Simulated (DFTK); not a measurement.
# AlP in DFTK: convergence with tol

The system is AlP.

```xyz
2
Lattice="0.0000 2.7255 2.7255 2.7255 0.0000 2.7255 2.7255 2.7255 0.0000" Properties=species:S:1:pos:R:3 pbc="T T T"
P     4.0882    4.0882    4.0882
Al    0.0000    0.0000    0.0000
```

| Item | Value |
| --- | --- |
| Program | DFTK 0.8.2 |
| Task | convergence study |
| Functional | r2SCAN |
| Potentials or basis | cp2k.nc.sr.pbe.v0_1.largecore.gth (PBE, GTH) |
| Cutoff | 871 eV |
| k mesh | 4 × 4 × 4 |
| Occupations | fermi-dirac, width 0.1 eV |
| Spin | collinear spin, random start |
| Starting moments | [0.1, 0.0] μB |

These are the settings of the first run; the series varies tol, with any setting tied to it.

Hardware: 1 thread of Intel(R) Xeon(R) Platinum 8488C (Sapphire Rapids) (shared host).

Task: The values tried are 0.1, 0.01, 0.001, 0.0001, 1e-05, 1e-06, 1e-08, loosest first. From which on does the gap on the mesh stay within 0.01 eV of the tightest run that finished?

Result: From 0.001 on.

| tol | energy less the tightest run, at zero smearing (meV/atom) | absolute moment (μB) | gap on the mesh (eV) | SCF cycles |
| --- | --- | --- | --- | --- |
| 0.1 | 26.50 | 0.01 | 2.050 | 2 |
| 0.01 | 0.44 | 0.00 | 1.863 | 3 |
| 0.001 | 0.02 | 0.00 | 1.882 | 4 |
| 0.0001 | 0.00 | 0.00 | 1.885 | 6 |
| 1e-05 | 0.00 | 0.00 | 1.885 | 8 |
| 1e-06 | 0.00 | 0.00 | 1.885 | 9 |
| 1e-08 | 0.00 | 0.00 | 1.885 | 12 |

Against the tightest run, the energy stays within 1 meV/atom from 0.01 on; the absolute moment stays within 0.02 μB from 0.1 on. The tightest run that finished is the yardstick and may itself not be fully converged.

Caveat, for the tightest run too: the k mesh is coarse (spacing up to 0.50 Å⁻¹), so the values aren't converged; the cutoff is short for these potentials, so energies and forces aren't converged, fitted volumes are rough and the log's stress (off by 3 to 10 GPa or more in trials) isn't used.

Run times: 7 timed runs behind this took 9.6 to 50 s of wall time each (median 22 s), on one thread of Intel Xeon Platinum 8488C (Sapphire Rapids). Launch command: `julia --threads=1 run.jl`. The machines were shared with other jobs.
